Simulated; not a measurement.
**Magnetic orders of CrAgSe$_{2}$**

All numbers below come from DFT PBE, scalar-relativistic, plane waves, PAW.

```
CELL_PARAMETERS angstrom
1.84100 1.06290 7.07667
-1.84100 1.06290 7.07667
0.00000 -2.12580 7.07667
ATOMIC_POSITIONS crystal
Cr 0.00000 0.00000 0.00000
Ag 0.14800 0.14800 0.14800
Se 0.26400 0.26400 0.26400
Se 0.72500 0.72500 0.72500
```

The plane-wave cutoff is 420 eV and the Γ-centred k-mesh is 12×12×12. The occupation rule is Gaussian smearing, 0.02 eV and the list of starting moments (μB, in atom order) is 3 0 0 0. The check for lower electronic states after the SCF is off.

All runs keep this geometry, which isn't relaxed for the lowest state (largest force there 1.631 eV/Å, pressure 2.5 GPa); relaxing each order can shift differences of a few meV. The large starts are 4.5 0 0 0 μB. The small starts are 0.5 0 0 0 μB. Site moments are spin moments in atom-centred spheres that scale with the neighbour distance. The states are those that the runs reached from these starts; a lower one can exist. No antiferromagnetic start is among these.

```csv
start,ends,energy above lowest (meV/atom),site moments (μB),gap on mesh (eV),P (GPa)
no spin,non-magnetic,302,none over 0.05,metal,-2.6
ferromagnetic,ferromagnetic,0.00,"Cr +2.74, Se -0.07",0.28,2.5
large parallel starting moments,ferromagnetic,0.00,"Cr +2.74, Se -0.07",0.28,2.5
small parallel starting moments,ferromagnetic,0.00,"Cr +2.74, Se -0.07",0.28,2.5
```

Cost: 4 runs of about 9 core-minutes in all, on Intel Xeon (Ice Lake) (shared hosts).